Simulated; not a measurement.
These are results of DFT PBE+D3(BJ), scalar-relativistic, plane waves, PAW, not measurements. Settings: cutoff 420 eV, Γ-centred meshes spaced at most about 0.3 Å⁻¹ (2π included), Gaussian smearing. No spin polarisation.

These are static total energies at zero pressure.

Question: Order these relaxed structures of SnSe2 by energy, lowest first, with the energy over the lowest of them.
A.

```cif
data_structure
_symmetry_space_group_name_H-M 'P-3m1'
_symmetry_Int_Tables_number 164
_cell_length_a 3.8421
_cell_length_b 3.8421
_cell_length_c 5.9919
_cell_angle_alpha 90.000
_cell_angle_beta 90.000
_cell_angle_gamma 120.000
_cell_volume 76.60
loop_
_atom_site_label
_atom_site_type_symbol
_atom_site_symmetry_multiplicity
_atom_site_Wyckoff_symbol
_atom_site_fract_x
_atom_site_fract_y
_atom_site_fract_z
_atom_site_occupancy
Sn1 Sn 1 a 0.00000 0.00000 0.00000 1
Se1 Se 2 d 0.66667 0.33333 0.73386 1
```

B.

```cif
data_structure
_symmetry_space_group_name_H-M 'P-6m2'
_symmetry_Int_Tables_number 187
_cell_length_a 4.1129
_cell_length_b 4.1129
_cell_length_c 5.8693
_cell_angle_alpha 90.000
_cell_angle_beta 90.000
_cell_angle_gamma 120.000
_cell_volume 85.98
loop_
_atom_site_label
_atom_site_type_symbol
_atom_site_symmetry_multiplicity
_atom_site_Wyckoff_symbol
_atom_site_fract_x
_atom_site_fract_y
_atom_site_fract_z
_atom_site_occupancy
Sn1 Sn 1 b 0.00000 0.00000 0.50000 1
Se1 Se 2 h 0.33333 0.66667 0.21213 1
```

Answer: A (0 meV/atom), B (149 meV/atom). Forms: A cadmium iodide type, P-3m1; B P-6m2. Counting Se atoms around Sn (those within 1.25 times the shortest such distance or 1.15 times the sum of covalent radii): A has Sn 6; B has Sn 6. B holds Se–Se pairs (shortest 2.49 Å); in A the shortest Se–Se distance is 3.57 Å. Origin: A, reached from a cell as deposited in COD, among other starts; B, invented.

Cells relaxed within their symmetry can be saddle points. Some structure types and database cells were kept out of the candidates from the start, so a known form may be missing.
